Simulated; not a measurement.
Runs of the program on BW2. It takes space group I4/mcm (No. 140, tetragonal). Conventional cell: a = 5.568 Å, b = 5.568 Å, c = 4.744 Å, α = 90.00°, β = 90.00°, γ = 90.00°. W (site symmetry m2m) is surrounded by 4 B at 2.38 Å and 3 W at 2.66 to 2.69 Å. B (site symmetry 422) is surrounded by 2 B at 2.37 Å and 8 W at 2.38 Å.

```csv
level,cutoff (eV),gap on the mesh (eV),pressure (GPa),relaxed volume (Å³/atom)
PBEsol,420,none,0.0,12.14
r2SCAN,500,none,0.0,(b)
LDA,420,none,0.0,11.93
RPBE,420,none,0.0,12.58
BLYP,420,none,0.0,(a)
```

Alike in all rows: task relaxation of cell and atoms; potentials or basis built-in PAW; no spin polarisation; cell relaxed; k mesh 7 × 7 × 7; smearing fermi-dirac 0.05 eV.

Task: Fill in the values left out.

Result: (a) 12.84; (b) 12.26.

Caveats: the plane-wave basis is chosen anew once the cell has moved, so the energies of steps on either side of that aren't comparable; the PAW data sets come from PBE, with cores solved anew for the run's functional, which leaves a small shift of forces and pressure.

A k mesh can miss the band edges, and the runs leave out spin-orbit coupling on W.

A gap of «none» marks a metal or a gap under the smearing width.

Wall time of the runs with 6 atoms in the input: LDA cell relaxation, 14 s; PBEsol cell relaxation, 16 s; RPBE cell relaxation, 17 s; BLYP cell relaxation, 23 s; r2SCAN cell relaxation, 33 s. They ran on 2 threads of AMD EPYC 7R43 (Zen 3). This isn't a like-for-like benchmark. The hosts were shared, and the program was a development build.
